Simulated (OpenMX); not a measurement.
# HfN (Fm-3m) in OpenMX: a series of runs

Runs on HfN. Level: PBE. Tasks: single point.

All numbers are computed with OpenMX 3.8.5; they aren't measurements. Logs are shortened: lines on timing, memory, paths and dates and some standing lists are left out, and cuts for length are marked.

## (1) The crystal as given

Symmetry: Fm-3m, No. 225, cubic system. The conventional cell has a = 4.571 Å, b = 4.571 Å, c = 4.571 Å, α = 90.00°, β = 90.00°, γ = 90.00°. Hf (site symmetry m-3m) is surrounded by 6 N at 2.29 Å. N (site symmetry m-3m) has 6 Hf at 2.29 Å as nearest neighbours.

## (2) Single point, PBE

HfN.dat reads:

```
System.CurrrentDirectory             ./
System.Name                          HfN
DATA.PATH                            ./DFT_DATA13
level.of.stdout                      1
level.of.fileout                     0
Species.Number                       2
<Definition.of.Atomic.Species
  Hf  Hf7.0-s3p2d2f1         Hf_PBE13
  N   N6.0-s2p2d1            N_PBE13
Definition.of.Atomic.Species>

Atoms.Number                         2
Atoms.SpeciesAndCoordinates.Unit     FRAC
<Atoms.SpeciesAndCoordinates
    1  Hf    0.0000000000    0.0000000000    0.0000000000   6.000  6.000
    2  N     0.5000000000    0.5000000000    0.5000000000   2.500  2.500
Atoms.SpeciesAndCoordinates>

Atoms.UnitVectors.Unit               Ang
<Atoms.UnitVectors
     0.0000000000    2.2856876150    2.2856876150
     2.2856876150    0.0000000000    2.2856876150
     2.2856876150    2.2856876150    0.0000000000
Atoms.UnitVectors>

scf.XcType                           GGA-PBE
scf.SpinPolarization                 off
scf.ElectronicTemperature            580.226
scf.energycutoff                     400.0
scf.maxIter                          100
scf.EigenvalueSolver                 band
scf.Kgrid                            7 7 7
scf.Mixing.Type                      rmm-diisk
scf.Init.Mixing.Weight               0.05
scf.Min.Mixing.Weight                0.001
scf.Max.Mixing.Weight                0.3
scf.Mixing.History                   25
scf.Mixing.StartPulay                8
scf.criterion                        1.0e-8
scf.stress.tensor                    on
MD.Type                              nomd
```

Potentials or basis: OpenMX 2013 PBE set, Hf7.0-s3p2d2f1, N6.0-s2p2d1, grid cutoff 400 Ry.

Launch:

```console
> openmx HfN.dat -nt 1 > HfN.std
```

HfN.out:

```text
Required cutoff energy (Ryd) for 3D-grids = 400.0000
      Used cutoff energy (Ryd) for 3D-grids = 406.2838, 406.2838, 406.2838
  Num. of grids of a-, b-, and c-axes = 32, 32, 32

  Num.Grid1.    32
  Num.Grid2.    32
  Num.Grid3.    32

  Cell_Volume =    161.167373430909 (Bohr^3)
  GridVol     =      0.004918437910 (Bohr^3)
  Cell vectors (bohr) of the grid cell (gtv)
    gtv_a =  0.000000000000,  0.134978852745,  0.134978852745
    gtv_b =  0.134978852745,  0.000000000000,  0.134978852745
    gtv_c =  0.134978852745,  0.134978852745,  0.000000000000
    |gtv_a| =  0.190888924185
    |gtv_b| =  0.190888924185
    |gtv_c| =  0.190888924185

***********************************************************

***********************************************************
                  SCF history at MD= 1
***********************************************************

   SCF=   1  NormRD=  1.000000000000  Uele= -17.000969102750
   SCF=   2  NormRD=  1.731923408893  Uele= -16.974431701185
   SCF=   3  NormRD=  1.663050052388  Uele= -16.969491784326
   SCF=   4  NormRD=  0.832508892965  Uele= -16.916215357777
   SCF=   5  NormRD=  0.379593515861  Uele= -16.898883579462
   SCF=   6  NormRD=  0.272354313941  Uele= -16.906577159054
   SCF=   7  NormRD=  0.193809318991  Uele= -16.919639507824
   SCF=   8  NormRD=  0.133424924756  Uele= -16.927770328430
   SCF=   9  NormRD=  0.005668334793  Uele= -16.939096017411
   SCF=  10  NormRD=  0.000516047819  Uele= -16.935896168587
   SCF=  11  NormRD=  0.000793315392  Uele= -16.936029550765
   SCF=  12  NormRD=  0.000022129389  Uele= -16.936005125539
   SCF=  13  NormRD=  0.000000713297  Uele= -16.935992785233
   SCF=  14  NormRD=  0.000000093058  Uele= -16.935992946513
   SCF=  15  NormRD=  0.000000005355  Uele= -16.935992970171
   SCF=  16  NormRD=  0.000000000939  Uele= -16.935992972620

***********************************************************
        Total energy (Hartree) at MD = 1
***********************************************************

  Uele.        -16.935992972620

  Ukin.         22.304741622730
  UH0.       -1094.014586396857
  UH1.           0.026922796223
  Una.         -25.206611731122
  Unl.          -1.683720921869
  Uxc0.         -7.300786729443
  Uxc1.         -7.300786729443
  Ucore.      1049.113697468151
  Uhub.          0.000000000000
  Ucs.           0.000000000000
[... 113 lines left out ...]
                    Up spin      Down spin     Sum           Diff
      1   Hf      5.680815245  5.680815245  11.361630489   0.000000000
      2    N      2.819184755  2.819184755   5.638369511   0.000000000

 Sum of MulP: up   =     8.50000 down          =     8.50000
              total=    17.00000 ideal(neutral)=    17.00000

  Decomposed Mulliken populations

    1   Hf          Up spin      Down spin     Sum           Diff
            multiple
  s           0    1.000815887  1.000815887   2.001631774   0.000000000
   sum over m      1.000815887  1.000815887   2.001631774   0.000000000
  s           1    0.170813517  0.170813517   0.341627033   0.000000000
   sum over m      0.170813517  0.170813517   0.341627033   0.000000000
  s           2    0.018760063  0.018760063   0.037520127   0.000000000
   sum over m      0.018760063  0.018760063   0.037520127   0.000000000
   sum over m+mul  1.190389467  1.190389467   2.380778934   0.000000000
  px          0    0.998046546  0.998046546   1.996093092   0.000000000
  py          0    0.998046536  0.998046536   1.996093073   0.000000000
  pz          0    0.998046583  0.998046583   1.996093165   0.000000000
   sum over m      2.994139665  2.994139665   5.988279331   0.000000000
  px          1    0.067486968  0.067486968   0.134973935   0.000000000
  py          1    0.067486706  0.067486706   0.134973412   0.000000000
  pz          1    0.067486759  0.067486759   0.134973518   0.000000000
   sum over m      0.202460433  0.202460433   0.404920866   0.000000000
   sum over m+mul  3.196600098  3.196600098   6.393200196   0.000000000
  d3z^2-r^2   0    0.207805695  0.207805695   0.415611390   0.000000000
  dx^2-y^2    0    0.207805708  0.207805708   0.415611417   0.000000000
  dxy         0    0.237554918  0.237554918   0.475109835   0.000000000
  dxz         0    0.237553384  0.237553384   0.475106769   0.000000000
  dyz         0    0.237555368  0.237555368   0.475110735   0.000000000
   sum over m      1.128275073  1.128275073   2.256550145   0.000000000
  d3z^2-r^2   1    0.002735413  0.002735413   0.005470826   0.000000000
  dx^2-y^2    1    0.002735285  0.002735285   0.005470570   0.000000000
  dxy         1   -0.008049560 -0.008049560  -0.016099121   0.000000000
  dxz         1   -0.008049643 -0.008049643  -0.016099285   0.000000000
  dyz         1   -0.008049600 -0.008049600  -0.016099200   0.000000000
   sum over m     -0.018678105 -0.018678105  -0.037356210   0.000000000
   sum over m+mul  1.109596968  1.109596968   2.219193935   0.000000000
  f5z^2-3r^2  0    0.036073400  0.036073400   0.072146800   0.000000000
  f5xz^2-xr^2 0    0.024747427  0.024747427   0.049494853   0.000000000
  f5yz^2-yr^2 0    0.024747641  0.024747641   0.049495281   0.000000000
  fzx^2-zy^2  0    0.017951875  0.017951875   0.035903751   0.000000000
  fxyz        0    0.022152672  0.022152672   0.044305343   0.000000000
  fx^3-3*xy^2 0    0.029277865  0.029277865   0.058555730   0.000000000
  f3yx^2-y^3  0    0.029277833  0.029277833   0.058555666   0.000000000
   sum over m      0.184228712  0.184228712   0.368457424   0.000000000
   sum over m+mul  0.184228712  0.184228712   0.368457424   0.000000000

    2    N          Up spin      Down spin     Sum           Diff
            multiple
  s           0    0.828130051  0.828130051   1.656260103   0.000000000
   sum over m      0.828130051  0.828130051   1.656260103   0.000000000
  s           1    0.003956267  0.003956267   0.007912535   0.000000000
   sum over m      0.003956267  0.003956267   0.007912535   0.000000000
   sum over m+mul  0.832086319  0.832086319   1.664172637   0.000000000
  px          0    0.655894159  0.655894159   1.311788319   0.000000000
  py          0    0.655894374  0.655894374   1.311788748   0.000000000
  pz          0    0.655894139  0.655894139   1.311788277   0.000000000
   sum over m      1.967682672  1.967682672   3.935365345   0.000000000
  px          1   -0.002190588 -0.002190588  -0.004381175   0.000000000
  py          1   -0.002190601 -0.002190601  -0.004381201   0.000000000
  pz          1   -0.002190590 -0.002190590  -0.004381181   0.000000000
   sum over m     -0.006571778 -0.006571778  -0.013143557   0.000000000
   sum over m+mul  1.961110894  1.961110894   3.922221788   0.000000000
  d3z^2-r^2   0    0.002669261  0.002669261   0.005338522   0.000000000
  dx^2-y^2    0    0.002669266  0.002669266   0.005338532   0.000000000
  dxy         0    0.006883023  0.006883023   0.013766047   0.000000000
  dxz         0    0.006882953  0.006882953   0.013765905   0.000000000
  dyz         0    0.006883040  0.006883040   0.013766080   0.000000000
   sum over m      0.025987543  0.025987543   0.051975085   0.000000000
   sum over m+mul  0.025987543  0.025987543   0.051975085   0.000000000

***********************************************************
       xyz-coordinates (Ang) and forces (Hartree/Bohr)
***********************************************************

<coordinates.forces
  2
    1    Hf     0.00000   0.00000   0.00000   0.000000000276 -0.000000000000  0.000000000000
    2     N     2.28569   2.28569   2.28569  -0.000000000277  0.000000000000 -0.000000000000
coordinates.forces>

***********************************************************
       Fractional coordinates of the final structure
***********************************************************

     1     Hf     0.00000000000000   0.00000000000000   0.00000000000000
     2      N     0.50000000000000   0.50000000000000   0.50000000000000
```

HfN.std:

```text
*******************************************************
 Welcome to OpenMX   Ver. 3.8.5
 Copyright (C), 2002-2014, T. Ozaki
 OpenMX comes with ABSOLUTELY NO WARRANTY.
 This is free software, and you are welcome to
 redistribute it under the constitution of the GNU-GPL.
*******************************************************
[... 216 lines left out ...]
  Uzs   =       0.000000000000
  Uzo   =       0.000000000000
  Uef   =       0.000000000000
  UvdW  =       0.000000000000
  Utot  =     -64.061130621630

*******************************************************
             MD or geometry opt. at MD = 1
*******************************************************

outputting data on grids to files...

The calculation was normally finished.
```

It took 5.4 min on 1 thread of Intel Xeon 6975P-C (Granite Rapids), shared host; peak memory 0.72 GiB.

What came out:

- Free energy: -1743.2002 eV
- Pressure: -5.0 GPa
- Band gap on the k mesh: none (metal or under the smearing width)
- Mulliken charges: Hf +0.64; N -0.64 e

Caveat: Mulliken charges move with the basis; the basis of atomic orbitals isn't converged, which shifts pressures, moduli and gaps. The run has no spin-orbit coupling, so splittings on Hf are missing.

## (3) Single point, PBE

This run uses another cell than the first one, of 12.40 Å³/atom, 1.038 times its volume.

Edit HfN.dat of step 2 so:

```diff
@@ -20,5 +20,5 @@
 <Atoms.UnitVectors
-     0.0000000000    2.2856876150    2.2856876150
-     2.2856876150    0.0000000000    2.2856876150
-     2.2856876150    2.2856876150    0.0000000000
+     0.0000000000    2.3146234414    2.3146234414
+     2.3146234414    0.0000000000    2.3146234414
+     2.3146234414    2.3146234414    0.0000000000
 Atoms.UnitVectors>
```

Potentials or basis: OpenMX 2013 PBE set, Hf7.0-s3p2d2f1, N6.0-s2p2d1, grid cutoff 400 Ry.

Launch:

```console
> openmx HfN.dat -nt 1 > HfN.std
```

It took 4 min on 1 thread of Intel Xeon 6975P-C (Granite Rapids), shared host; peak memory 0.66 GiB.

Results (log left out):

```
Free energy            : -1743.1451 eV
Pressure               : -13.8 GPa
Band gap on the k mesh : none (metal or under the smearing width)
Mulliken charges       : Hf +0.63; N -0.63 e
```

Levels at points of the mesh, in eV from the Fermi level:
```tsv
k point	band 6	band 7	band 8	band 9	band 10	band 11	band 12	band 13
(0.00, 0.00, 0.00)	-3.20	-3.20	-3.20	-0.51	-0.49	-0.49	1.52	1.58
```

Caveat: Mulliken charges move with the basis; the basis of atomic orbitals isn't converged, which shifts pressures, moduli and gaps. Spin-orbit coupling is left out, which matters for the levels of Hf.
